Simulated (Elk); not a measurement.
# Ru in Elk: relaxation of the atoms with PBE

Aim: the relaxation of the atoms of Ru with PBE.

Everything below comes from runs of Elk 11.2.3 (patched build). Logs are shortened: lines on timing, memory, paths and dates and some standing lists are left out, and cuts for length are marked.

## Step 1: The cell of the first run

The cell holds a slab with vacuum, 5 atoms: a = 2.708 Å, b = 2.708 Å, c = 23.845 Å, α = 90.00°, β = 90.00°, γ = 120.00°.

## Step 2: Relaxation of the atoms, PBE (the (1 1 1) slab of Ru, cut from the database cell, not relaxed)

elk.in reads:

```
tasks
  2

xctype
  20

rgkmax
  8.0

gmaxvr
  14.0

lmaxapw
  9

lmaxo
  8

nrmtscf
  1.5

nempty
  12

epspot
  1e-06

epsengy
  1e-05

maxscl
  120

stype
  3

swidth
  0.001837466

epsforce
  0.0005

maxatpstp
  30

mixsdb
  3

reducebf
  0.9

tforce
  .true.

maxlatvstp
  8

sppath
  './'

avec
  5.11779214249 0.00000000000 0.00000000000
  -2.55889607125 4.43213800669 0.00000000000
  0.00000000000 0.00000000000 45.06053101436

atoms
  1
  'Ru.in'
  5
  0.6666666667 0.3333333333 0.3145312675   0.000 0.000 0.000
  0.3333333333 0.6666666667 0.4072656338   0.000 0.000 0.000
  0.0000000000 0.0000000000 0.5000000000   0.000 0.000 0.000
  0.6666666667 0.3333333333 0.5927343662   0.000 0.000 0.000
  0.3333333333 0.6666666667 0.6854687325   0.000 0.000 0.000

ngridk
  7 7 1
```

Ru.in reads:

```
 'Ru'                                       : spsymb
 'ruthenium'                                : spname
  -44.0000                                  : spzn
   184239.3393                              : spmass
  0.301511E-06    2.2700    45.0592    600    : rminsp, rmt, rmaxsp, nrmt
  15                                        : nstsp
   1   0   1   2.00000  T                   : nsp, lsp, ksp, occsp, spcore
   2   0   1   2.00000  T
   2   1   1   2.00000  T
   2   1   2   4.00000  T
   3   0   1   2.00000  T
   3   1   1   2.00000  T
   3   1   2   4.00000  T
   3   2   2   4.00000  T
   3   2   3   6.00000  T
   4   0   1   2.00000  F
   4   1   1   2.00000  F
   4   1   2   4.00000  F
   4   2   2   4.00000  F
   4   2   3   3.00000  F
   5   0   1   1.00000  F
   1                                        : apword
    0.1500   0  F                           : apwe0, apwdm, apwve
   0                                        : nlx
   6                                        : nlorb
   0   2                                    : lorbl, lorbord
    0.1500   0  F                           : lorbe0, lorbdm, lorbve
    0.1500   1  F
   1   2                                    : lorbl, lorbord
    0.1500   0  F                           : lorbe0, lorbdm, lorbve
    0.1500   1  F
   2   2                                    : lorbl, lorbord
    0.1500   0  F                           : lorbe0, lorbdm, lorbve
    0.1500   1  F
   0   2                                    : lorbl, lorbord
    0.1500   0  F                           : lorbe0, lorbdm, lorbve
   -2.8048   0  T
   1   2                                    : lorbl, lorbord
    0.1500   0  F                           : lorbe0, lorbdm, lorbve
   -1.6670   0  T
   2   2                                    : lorbl, lorbord
    0.1500   0  F                           : lorbe0, lorbdm, lorbve
   -0.1922   0  T
```

Potentials or basis: APW+lo.

Launch:

```bash
OMP_NUM_THREADS=8 elk
```

INFO.OUT:

```text
┌─────────────────────────┐
│ Elk code version 11.2.3 │
└─────────────────────────┘

All units are atomic (Hartree, Bohr, etc.)

┌───────────────────────────────────────────────────┐
│ Geometry optimisation run resuming from STATE.OUT │
└───────────────────────────────────────────────────┘

Lattice vectors :
   5.117792142       0.000000000       0.000000000
  -2.558896071       4.432138007       0.000000000
   0.000000000       0.000000000       45.06053101

Reciprocal lattice vectors :
   1.227714048      0.7088210360      -0.000000000
   0.000000000       1.417642072       0.000000000
   0.000000000      -0.000000000      0.1394387764

Unit cell volume      :    1022.097258
Brillouin zone volume :   0.2426874854

Muffin-tin inner radius fraction :   0.1000000000E-01

Nuclei treated as point charges

Species : 1 (Ru)
 parameters loaded from : Ru.in
 name : ruthenium
 nuclear charge    :   -44.00000000
 electronic charge :    44.00000000
 atomic mass :    184239.3393
 muffin-tin radius :    2.270000000
 number of radial points in muffin-tin :    897
 inner part over the whole radius :   0.9835167093E-02
 number on inner part of muffin-tin    :    642
 approximate nuclear radius :   0.8462081736E-04
 number of mesh points to nuclear radius :    334
 atomic positions (lattice), magnetic fields (Cartesian) :
  1 :   0.16666667  0.33333333  0.31818368    0.00000000  0.00000000  0.00000000
  2 :  -0.16666667 -0.33333333  0.40596590    0.00000000  0.00000000  0.00000000
  3 :   0.50000000  0.00000000  0.50000000    0.00000000  0.00000000  0.00000000
  4 :   0.16666667  0.33333333 -0.40596590    0.00000000  0.00000000  0.00000000
  5 :  -0.16666667 -0.33333333 -0.31818368    0.00000000  0.00000000  0.00000000

Total number of atoms per unit cell :    5
Total muffin-tin volume :    244.9831335
 ratio of muffin-tin to unit cell volume :   0.2396867142

Spin treatment :
 spin-unpolarised

Number of Bravais lattice symmetries :   24
Number of crystal symmetries         :   12
Crystal has inversion symmetry
Real symmetric eigensolver will be used

k-point grid :      7     7     1
k-point offset :    0.000000000       0.000000000       0.000000000
k-point set is reduced with full crystal symmetry group
Total number of k-points :        8

Muffin-tin radius times maximum |G+k| :    8.000000000
 using average radius
Maximum |G+k| for APW functions       :    3.524229075
Maximum (1/2)|G+k|²                   :    6.210095286
Maximum |G| for potential and density :    14.00000000
Constant for pseudocharge density :    8
 order of it for each species :   15
 order of it for pair densities of each species (exact exchange by exxq0 0: 17) :   13
Radial integration step length :    1

G-vector grid sizes :     24    24   210
Number of G-vectors :    47445

Maximum angular momentum used for
 APW functions            :    9
 outer part of muffin-tin :    8
 inner part of muffin-tin :    2

Total nuclear charge    :   -220.0000000
Total core charge       :    140.0000000
Total valence charge    :    80.00000000
Total excess charge     :    0.000000000
Total electronic charge :    220.0000000

Effective Wigner radius, rₛ :    1.035127018

Number of empty states         :     60
Total number of valence states :    101
Total number of core states    :    140

Third-order local-orbitals added for an l without core states : T
Total number of local-orbitals :     90

Exchange-correlation functional :     20     0     0
 Perdew-Burke-Ernzerhof, Phys. Rev. Lett. 77, 3865 (1996)
 gradient requirement :    1
 generalised gradient approximation (GGA)

Smearing type :    3
 Fermi-Dirac
Smearing width :   0.1837466000E-02
Effective electronic temperature (K) :    580.2258717

Mixing type :    3
 Broyden mixing, J. Phys. A: Math. Gen. 17, L317 (1984)

Potential read in from STATE.OUT

┌──────────────────────────────┐
│ Self-consistent loop started │
└──────────────────────────────┘

┌─────────────────┐
│ Loop number : 1 │
└─────────────────┘

Energies :
 Fermi                       :     0.13590290125860
 sum of occupied eigenvalues :     -13560.852567083
 electron kinetic            :      23574.545262016
 core electron kinetic       :      22921.935087564
 Coulomb                     :     -45564.577222015
 Coulomb potential           :     -36263.808959661
 nuclear-nuclear             :      12232.224311028
 electron-nuclear            :     -79371.362240560
 Madelung                    :     -27432.672742184
 xc potential                :     -871.58886943826
 exchange                    :     -657.42849995532
 correlation                 :     -11.677300638635
 electron entropic           :    -0.22075370026174E-02
 total energy                :     -22659.139968130

Density of states at Fermi energy :    198.2086861
 (states/Hartree/unit cell)

Estimated indirect band gap :   0.1862520598E-02
 from k-point 3 to k-point 5
Estimated direct band gap   :   0.1980376228E-02
 at k-point 3

Charges :
 core                        :    140.0000000
 valence                     :    80.00000000
 interstitial                :    10.56716115
 muffin-tins (core leakage)
  species : 1 (Ru)
   atom 1                    :    41.86851883     ( -0.4676597349E-06)
   atom 2                    :    41.90709440     ( -0.4679607351E-06)
   atom 3                    :    41.88161239     ( -0.4683988060E-06)
   atom 4                    :    41.90709440     ( -0.4679607351E-06)
   atom 5                    :    41.86851883     ( -0.4676597349E-06)
 total in muffin-tins        :    209.4328388
 total calculated charge     :    219.9991117
 total charge                :    220.0000000
 error                       :   0.8883030340E-03

┌─────────────────┐
│ Loop number : 2 │
└─────────────────┘

Energies :
 Fermi                       :     0.13586950717168
 sum of occupied eigenvalues :     -13560.861314927
 electron kinetic            :      23574.547956177
 core electron kinetic       :      22921.947439222
 Coulomb                     :     -45564.578804608
 Coulomb potential           :     -36263.436103288
 nuclear-nuclear             :      12232.224311028
 electron-nuclear            :     -79371.738315419
 Madelung                    :     -27432.860752965
 xc potential                :     -871.97316781725
 exchange                    :     -657.42869503139
 correlation                 :     -11.677314593815
 electron entropic           :    -0.22064471268113E-02
 total energy                :     -22659.139064503

Density of states at Fermi energy :    198.1266852
 (states/Hartree/unit cell)

Estimated indirect band gap :   0.1855971982E-02
 from k-point 3 to k-point 5
Estimated direct band gap   :   0.1976685937E-02
 at k-point 3

Charges :
 core                        :    140.0000000
 valence                     :    80.00000000
 interstitial                :    10.56692780
 muffin-tins (core leakage)
  species : 1 (Ru)
   atom 1                    :    41.86716716     ( -0.4676580119E-06)
   atom 2                    :    41.90764922     ( -0.4679599002E-06)
   atom 3                    :    41.88343944     ( -0.4683994526E-06)
   atom 4                    :    41.90764922     ( -0.4679599002E-06)
   atom 5                    :    41.86716716     ( -0.4676580119E-06)
 total in muffin-tins        :    209.4330722
 total calculated charge     :    219.9991117
 total charge                :    220.0000000
 error                       :   0.8883102476E-03

RMS change in Kohn-Sham potential (target) :   0.2112405834E-02 (  0.1000000000E-05)
Absolute change in total energy (target)   :   0.9036263182E-03 (  0.1000000000E-04)

[... 19 loops left out; their totals and residuals stand in TOTENERGY.OUT and RMSDVS.OUT ...]

┌──────────────────┐
│ Loop number : 22 │
└──────────────────┘

Energies :
 Fermi                       :     0.13591295176948
 sum of occupied eigenvalues :     -13560.854253910
 electron kinetic            :      23574.492386094
 core electron kinetic       :      22921.928738657
 Coulomb                     :     -45564.578495090
 Coulomb potential           :     -36262.817981121
 nuclear-nuclear             :      12232.224311028
 electron-nuclear            :     -79372.355769633
 Madelung                    :     -27433.169504530
 xc potential                :     -872.52865888272
 exchange                    :     -657.42924020886
 correlation                 :     -11.677420450312
 electron entropic           :    -0.22018020271726E-02
 total energy                :     -22659.194971457

Density of states at Fermi energy :    197.7556434
 (states/Hartree/unit cell)

Estimated indirect band gap :   0.1817429585E-02
 from k-point 3 to k-point 5
Estimated direct band gap   :   0.1926888322E-02
 at k-point 3

Charges :
 core                        :    140.0000000
 valence                     :    80.00000000
 interstitial                :    10.56593398
 muffin-tins (core leakage)
  species : 1 (Ru)
   atom 1                    :    41.86800976     ( -0.4676530878E-06)
   atom 2                    :    41.90744324     ( -0.4679382606E-06)
   atom 3                    :    41.88316002     ( -0.4683595094E-06)
   atom 4                    :    41.90744324     ( -0.4679382606E-06)
   atom 5                    :    41.86800976     ( -0.4676530878E-06)
 total in muffin-tins        :    209.4340660
 total calculated charge     :    219.9991116
 total charge                :    220.0000000
 error                       :   0.8883591567E-03

RMS change in Kohn-Sham potential (target) :   0.8709757175E-06 (  0.1000000000E-05)
Absolute change in total energy (target)   :   0.6351619959E-06 (  0.1000000000E-04)

Convergence targets achieved

┌──────────────────┐
│ Loop number : 23 │
└──────────────────┘

Energies :
 Fermi                       :     0.13591295217733
 sum of occupied eigenvalues :     -13560.854255227
 electron kinetic            :      23574.492373442
 core electron kinetic       :      22921.928735314
 Coulomb                     :     -45564.578493256
 Coulomb potential           :     -36262.817851453
 nuclear-nuclear             :      12232.224311028
 electron-nuclear            :     -79372.355895531
 Madelung                    :     -27433.169567530
 xc potential                :     -872.52877721687
 exchange                    :     -657.42924004561
 correlation                 :     -11.677420451229
 electron entropic           :    -0.22017995908393E-02
 total energy                :     -22659.194982110

Density of states at Fermi energy :    197.7553854
 (states/Hartree/unit cell)

Estimated indirect band gap :   0.1817470166E-02
 from k-point 3 to k-point 5
Estimated direct band gap   :   0.1926920428E-02
 at k-point 3

Charges :
 core                        :    140.0000000
 valence                     :    80.00000000
 interstitial                :    10.56593416
 muffin-tins (core leakage)
  species : 1 (Ru)
   atom 1                    :    41.86800853     ( -0.4676521179E-06)
   atom 2                    :    41.90744527     ( -0.4679396426E-06)
   atom 3                    :    41.88315824     ( -0.4683588273E-06)
   atom 4                    :    41.90744527     ( -0.4679396426E-06)
   atom 5                    :    41.86800853     ( -0.4676521179E-06)
 total in muffin-tins        :    209.4340658
 total calculated charge     :    219.9991116
 total charge                :    220.0000000
 error                       :   0.8883591593E-03

┌──────────────────────────────┐
│ Self-consistent loop stopped │
└──────────────────────────────┘

Wrote STATE.OUT

Warning : forces can be off the total's slope at a low rgkmax or by a GGA

Forces :
 species :    1 (Ru)
  atom :    1
   Hellmann-Feynman          :     0.00000000   -0.00000000   -0.15523494
   IBS                       :    -0.00000000    0.00000000    0.15552406
   total force               :    -0.00000000   -0.00000000    0.00028911
   total magnitude           :     0.00028911
  atom :    2
   Hellmann-Feynman          :     0.00000000    0.00000000   -0.09083284
   IBS                       :    -0.00000000   -0.00000000    0.09126702
   total force               :    -0.00000000   -0.00000000    0.00043418
   total magnitude           :     0.00043418
  atom :    3
   Hellmann-Feynman          :    -0.00000000    0.00000000    0.00000000
   IBS                       :     0.00000000    0.00000000    0.00000000
   total force               :     0.00000000    0.00000000    0.00000000
   total magnitude           :     0.00000000
  atom :    4
   Hellmann-Feynman          :    -0.00000000    0.00000000    0.09083284
   IBS                       :     0.00000000   -0.00000000   -0.09126702
   total force               :     0.00000000   -0.00000000   -0.00043418
   total magnitude           :     0.00043418
  atom :    5
   Hellmann-Feynman          :    -0.00000000   -0.00000000    0.15523494
   IBS                       :     0.00000000    0.00000000   -0.15552406
   total force               :     0.00000000    0.00000000   -0.00028911
   total magnitude           :     0.00028911
```

Run time: 8.8 min. Hardware: 8 threads of Arm Neoverse V2, shared host; peak memory 0.64 GiB.

Results:

```yaml
Free_energy: -616588.1067 eV
Energy_gained_by_relaxing: 24.2 meV/atom
Ionic_steps: 18
Largest_force_after_relaxing: 0.022 eV/Å
Band_gap_on_the_k_mesh: none (metal or under the smearing width)
Density_of_states_at_the_Fermi_level: 7.27 states/eV per cell
```

Forces in eV/Å, atoms in the order of the input:
```
Ru   0.000  0.000  0.015
Ru   0.000  0.000  0.022
Ru   0.000  0.000  0.000
Ru   0.000  0.000 -0.022
Ru   0.000  0.000 -0.015
```

The path:
```tsv
step	energy change (eV)	largest force (eV/Å)
1	0.0000	0.8703
2	-0.0056	0.8532
3	-0.0280	0.7824
4	-0.0558	0.6731
5	-0.0810	0.5296
6	-0.0997	0.3720
7	-0.1094	0.2275
8	-0.1137	0.1253
9	-0.1155	0.1139
10	-0.1150	0.1242
11	-0.1175	0.1277
12	-0.1182	0.1107
13	-0.1187	0.0883
14	-0.1190	0.0669
15	-0.1198	0.0514
16	-0.1204	0.0400
17	-0.1207	0.0311
18	-0.1210	0.0223
```

Final structure:
```yaml
crystal:
  lattice:
    - [2.70822, 0.00000, 0.00000]
    - [-1.35411, 2.34539, 0.00000]
    - [0.00000, 0.00000, 23.84501]
  atoms:
    - { symbol: Ru, position: [0.66667, 0.33333, 0.31818] }
    - { symbol: Ru, position: [0.33333, 0.66667, 0.40597] }
    - { symbol: Ru, position: [0.00000, 0.00000, 0.50000] }
    - { symbol: Ru, position: [0.66667, 0.33333, 0.59403] }
    - { symbol: Ru, position: [0.33333, 0.66667, 0.68182] }
```

Caveat: the k mesh is coarse (spacing up to 0.38 Å⁻¹), so the values aren't converged; with lmaxo under 10 this program's forces and energies of distorted or low-symmetry cells aren't converged; forces at this basis size can be off by some per cent.
